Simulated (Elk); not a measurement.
## Li: Fourier components of the all-electron density

```
Li
1.0
     4.94887    0.00000    0.00000
    -2.47443    4.28584    0.00000
     0.00000    0.00000    2.88884
Li
3
Direct
  0.00000 0.00000 0.00000
  0.66667 0.33333 0.50000
  0.33333 0.66667 0.50000
```

Atom numbers follow the list: Li1, Li2, Li3.

The cell is the one relaxed in the Materials Project (mp-1063005), not relaxed further here; entries there can be hypothetical.

Method: DFT, PBE, all-electron APW+lo, Dirac cores, scalar-relativistic bands (Elk 11.2.3 with local patches).

Sampling and basis: a Γ-centred 8×8×11 k mesh, Fermi–Dirac smearing of 0.0544 eV, R·Kmax = 8 on the mean sphere radius, lmax = 10, no spin polarisation; no run of a second program bears this one out, and levels, gaps and moments can depend on Elk's basis and start.

|F| is in electrons for the cell listed above (3 atoms), for atoms at rest (no thermal factor, no anomalous dispersion); h k l refer to that cell's reciprocal vectors, one member of each set of equal d and |F|.

```tsv
h k l	count	d (Å)	sin θ/λ (1/Å)	F modulus (e)
1 -1 0	6	4.2858	0.117	0.00
0 0 1	2	2.8888	0.173	1.77
1 -2 0	6	2.4744	0.202	?
1 0 -1	12	2.3955	0.209	3.40
0 2 0	6	2.1429	0.233	0.00
1 1 1	12	1.8793	0.266	1.58
0 2 -1	12	1.7211	0.291	3.05
3 -2 0	12	1.6199	0.309	?
0 0 2	2	1.4444	0.346	4.17
0 3 0	6	1.4286	0.350	4.15
3 -1 1	24	1.4129	0.354	2.74
1 0 2	12	1.3688	0.365	0.00
0 3 1	12	1.2806	0.390	1.28
2 -1 -2	12	1.2474	0.401	3.77
2 2 0	6	1.2372	0.404	3.74
0 2 2	12	1.1977	0.417	0.00
3 1 0	12	1.1887	0.421	0.00
2 -4 1	12	1.1373	0.440	?
3 1 1	24	1.0993	0.455	2.25
1 2 -2	24	1.0781	0.464	0.00
4 -4 0	6	1.0715	0.467	0.00
0 3 -2	12	1.0157	0.492	3.12
4 0 1	12	1.0046	0.498	2.05
2 -5 0	12	0.9832	0.509	0.00
0 0 3	2	0.9629	0.519	0.98
4 -2 -2	12	0.9396	0.532	2.85
1 0 3	12	0.9395	0.532	1.90
4 -5 0	12	0.9352	0.535	2.84
2 -5 -1	24	0.9308	0.537	1.88
1 3 2	24	0.9178	0.545	0.00
```

**Question.** Fill in the row 3 -2 0.

**Answer.** |F| = 0.00 e.

**Question.** Fill in the row 2 -4 1.

**Answer.** |F| = 1.16 e.

**Question.** Fill in the row 1 -2 0.

**Answer.** |F| = 5.13 e.

**Question.** What is F(000)?

**Answer.** The number of electrons in the cell, 9.

The Elk run behind this (3 atoms in its input) took 3.6 min (wall time) on one thread of Arm Neoverse V1. Command: `OMP_NUM_THREADS=1 elk`. The host was shared with other jobs.
